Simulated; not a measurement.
Runs of the program on AlN. Symmetry: Fm-3m, No. 225, cubic system. The conventional cell has a = 4.069 Å, b = 4.069 Å, c = 4.069 Å, α = 90.00°, β = 90.00°, γ = 90.00°. Al (site symmetry m-3m) has 6 N at 2.03 Å as nearest neighbours. N (site symmetry m-3m) has 6 Al at 2.03 Å as nearest neighbours. Measurements of this composition are mostly on another form, of space group No. 186.

```tsv
task	level	potentials or basis	k mesh	cutoff (eV)	basis error allowed	mesh quality	gap on the mesh (eV)	pressure (GPa)	V0 of scaled cells (Å³/atom)	B0 (GPa)
band structure	LDA	all-electron LAPW, scalar-relativistic	11 × 11 × 11	322	0.001 eV/atom	not flagged	4.41	-10.9	-	-
equation of state	r2SCAN	all-electron LAPW, scalar-relativistic	11 × 11 × 11	-	0.001 eV/atom	not flagged	-	-	8.23	275
band structure	PBEsol	all-electron LAPW, scalar-relativistic	11 × 11 × 11	322	0.001 eV/atom	not flagged	(c)	-4.4	-	-
equation of state	PBEsol	all-electron LAPW, scalar-relativistic	11 × 11 × 11	-	0.001 eV/atom	not flagged	-	-	8.28	(b)
single point	HSE06	all-electron PAW datasets made for the crystal	6 × 6 × 6	430	-	coarse	5.84	-7.5	-	-
band structure	r2SCAN	all-electron LAPW, scalar-relativistic	11 × 11 × 11	322	0.001 eV/atom	not flagged	(a)	-5.9	-	-
equation of state	LDA	all-electron LAPW, scalar-relativistic	11 × 11 × 11	-	0.001 eV/atom	not flagged	-	-	8.07	276
single point	PBE0	all-electron PAW datasets made for the crystal	6 × 6 × 6	430	-	coarse	6.59	-7.5	-	-
```

Alike in all rows: no spin polarisation; cell as given; smearing fermi-dirac 0.05 eV.

Q: Estimate the missing entries.

A: (a) 5.43; (b) 261; (c) 4.50.

Caveats: some runs use coarse meshes; the mesh misses the band edges, which the band path finds closer together (some runs).

The runs don't all hold the same shells in valence.

Runs at the PBE level aren't shown here.

Cost: 8 timed runs behind this (inputs of 2 atoms) needed 3.7 to 30 s of wall time each (median 21 s), on one thread of Intel Xeon 6975P-C (Granite Rapids). For example: LDA band structure, 3.7 s; PBEsol band structure, 4.2 s; PBEsol equation of state, 21 s; LDA equation of state, 21 s; PBE0 single point, 29 s; HSE06 single point, 30 s. The times give a sense of scale, and aren't a controlled comparison. The hosts were shared with other jobs. The program was a development build.
